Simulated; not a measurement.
# LaAlGe: the cost of one run

Method: DFT PBE, with the methods named in each step.

## (1) The system as given

Symmetry: I4_1md, No. 109, tetragonal system. The conventional cell has a = 4.336 Å, b = 4.336 Å, c = 14.828 Å, α = 90.00°, β = 90.00°, γ = 90.00°. La (site symmetry 2mm) has 6 Ge at 3.28 to 3.31 Å and 6 Al at 3.30 Å as nearest neighbours. Al (site symmetry 2mm) is surrounded by 3 Ge at 2.47 to 2.50 Å. Around Ge (site symmetry 2mm) lie 3 Al at 2.47 to 2.50 Å.

Coordinates:

```xyz
6
Lattice="-2.1680 2.1680 7.4140 2.1680 -2.1680 7.4140 2.1680 2.1680 -7.4140" Properties=species:S:1:pos:R:3 pbc="T T T"
La    0.0000    0.0000    0.0000
La    0.0000    2.1680    3.7070
Al    0.0000    0.0000    8.6343
Al    2.1680    0.0000    4.9273
Ge    0.0000    0.0000    6.1684
Ge    2.1680    0.0000    2.4614
```

Atoms are numbered in the order of the input: La1, La2, Al3, Al4, Ge5, Ge6.

## (2) Product relaxed, PAW

The input, input.yaml:

```yaml
crystal:
  lattice:
    - [-2.168, 2.168, 7.414]
    - [2.168, -2.168, 7.414]
    - [2.168, 2.168, -7.414]
  atoms:
    - { symbol: La, position: [0.0, 0.0, 0.0] }
    - { symbol: La, position: [0.75, 0.25, 0.5] }
    - { symbol: Al, position: [0.5823, 0.5823, 0.0] }
    - { symbol: Al, position: [0.3323, 0.8323, 0.5] }
    - { symbol: Ge, position: [0.416, 0.416, 0.0] }
    - { symbol: Ge, position: [0.166, 0.666, 0.5] }
kpoints:
  mp_grid: { grid: [11, 11, 11] }
scf:
  occupations: { method: fermi_dirac, width: 0.05 }
hamiltonian:
  xc: pbe
  pseudopotentials: { kind: paw }
output:
  forces: true
  stress: true
  eigenvalues: true
relax:
  f_tol: 0.005
  max_steps: 50
  cell: {}
```

Run with:

```bash
> dft run input.yaml --threads 2 --pin off --max-ram 5120MiB --backend cpu --events-out ev --progress --plain --runs-dir out
```

Q: Estimate wall time and peak memory on 2 threads of Arm Neoverse N1, shared host.

About 4.4 min, with a peak of 0.75 GiB.
